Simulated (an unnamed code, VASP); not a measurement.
EuS: VASP and the unnamed code over several settings

```
CELL_PARAMETERS angstrom
0.00000 2.97850 2.97850
2.97850 0.00000 2.97850
2.97850 2.97850 0.00000
ATOMIC_POSITIONS crystal
Eu 0.00000 0.00000 0.00000
S 0.50000 0.50000 0.50000
```

Single points on this cell with VASP 6.6.1 and the unnamed code. Each row is one pair of runs. Alike in all rows: spin: collinear, ferromagnetic start; k mesh: 8 × 8 × 8; VASP's potentials, cutoff: VASP PAW PBE potentials, release 64 (Eu, S), 520 eV.

```tsv
level	smearing	unnamed code's potentials, cutoff	gap on the k mesh at the Fermi level (eV), VASP	gap on the k mesh at the Fermi level (eV), the unnamed code	pressure (GPa), VASP	pressure (GPa), the unnamed code	net moment per atom (μB), VASP	net moment per atom (μB), the unnamed code
PBE	fermi-dirac, width 0.05 eV	JTH PAW, 780 eV	none	none	-2.8	-3.2	3.49	3.48
PBE	fermi-dirac, width 0.05 eV	unnamed-code PAW, 420 eV	none	none	-2.8	-2.5	3.49	3.49
PBE	fermi-dirac, width 0.05 eV	PseudoDojo 3+ lanthanides with PseudoDojo standard (PBE files), 770 eV	none	none	-2.8	-10.8	3.49	0.00
PBE	gaussian, width 0.012 eV	unnamed-code PAW, 420 eV	none	none	-2.8	-2.5	3.49	3.49
PBE	gaussian, width 0.022 eV	unnamed-code PAW, 420 eV	none	none	-2.8	-2.5	3.49	3.49
PBE	gaussian, width 0.024 eV	unnamed-code PAW, 420 eV	none	none	-2.7	-2.5	3.49	3.49
PBE	gaussian, width 0.03 eV	unnamed-code PAW, 420 eV	?	none	?	-2.5	?	3.49
PBE	gaussian, width 0.018 eV	unnamed-code PAW, 420 eV	none	none	-2.8	-2.5	3.49	3.49
```

Q: Fill in what VASP gave in row 7.

A: gap on the k mesh at the Fermi level (eV): none; pressure (GPa): -2.8; net moment per atom (μB): 3.49.

A gap of «none» marks a metal or a gap that the smearing closes.

In some rows the two programs ended in different magnetic states.

Caveats: spin-orbit coupling is left out, which moves the levels of the heavy elements (some rows); a cell with one magnetic atom can't hold antiferromagnetic order, which such compounds often take (some rows); without U or exact exchange the f levels are misplaced, which can close gaps and shift moments and volumes (some rows); the 4f electrons are frozen in the core as for a trivalent ion, so they carry no moment and show no levels, and Eu and Yb are often divalent (unnamed code); the starting moments weren't kept (unnamed code).

Wall times: PBE single point in the unnamed code (8 runs), 2.4 to 7.7 s each on 1 to 2 threads. They ran on various Arm Neoverse and Intel Xeon processors. The hosts were shared with other jobs. The unnamed code was a development build.
